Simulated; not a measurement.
Calculated field gradients at the nuclei for Ta2O5

The cell is a computed structure from the Materials Project (it need not be an observed phase), its atoms then relaxed with PBE in this cell.

Space group Pmmn:1 (No. 59); a = 3.8152, b = 12.9677, c = 3.8927 Å.

```csv
site,Wyckoff,site symmetry,x,y,z
Ta,4e,m..,0.0000,0.6458,0.5375
O5,4e,m..,0.5000,0.6851,0.5041
O9,4e,m..,0.0000,0.3518,0.0145
O12,2b,mm2,0.5000,0.0000,0.4910
```

One atom of each set is listed.

Method: Kohn–Sham DFT, r2SCAN, plane waves and PAW, scalar-relativistic, 500 eV cutoff, Γ-centred 5×2×5 k-points, Fermi–Dirac smearing 0.02 eV.

C_Q = eQV_zz/h, which is 24.18 MHz for Q = 1 b and V_zz = 10²¹ V/m²; η = (V_xx − V_yy)/V_zz.

¹⁸¹Ta: I = 7/2, Q = 3170 mb; 17O: I = 5/2, Q = -25.58 mb. Q values from Pyykkö, Mol. Phys. 116, 1328 (2018).

| site | atoms | first shell | V_zz (10²¹ V/m²) | η | C_Q (MHz) |
| --- | --- | --- | --- | --- | --- |
| Ta | 4 | 6 O at 1.86–2.20 Å | -35.1 | 0.20 | -2688 |
| O5 | 4 | 3 Ta at 1.98–2.20 Å | -5.38 | 0.47 | 3.33 |
| O9 | 4 | 2 Ta at 1.86–2.04 Å, angle 178° | 0.36 | 0.54 | -0.220 |
| O12 | 2 | 2 Ta at 1.89 Å, angle 173° | -4.95 | 0.01 | 3.06 |

At O5 V_zz stands upright on the plane through its three neighbours (within 6°). At O9 V_zz points along the line of its two bonds (within 9°).

Without spin–orbit coupling the gradients at and beside Ta can be off by some per cent, at some sites by more. With these PAW files V_zz is typically within 2 to 3 % of all-electron values, but misses above 10 % occur on Ta.

The run took 90 s of wall time (90 s of CPU time) and 0.96 GiB at its peak, on 1 thread of Arm Neoverse N1 (aarch64; 56 cores open to the job, memory cap 2.5 GiB, no GPU), a shared host with a load of 0.9 a core.
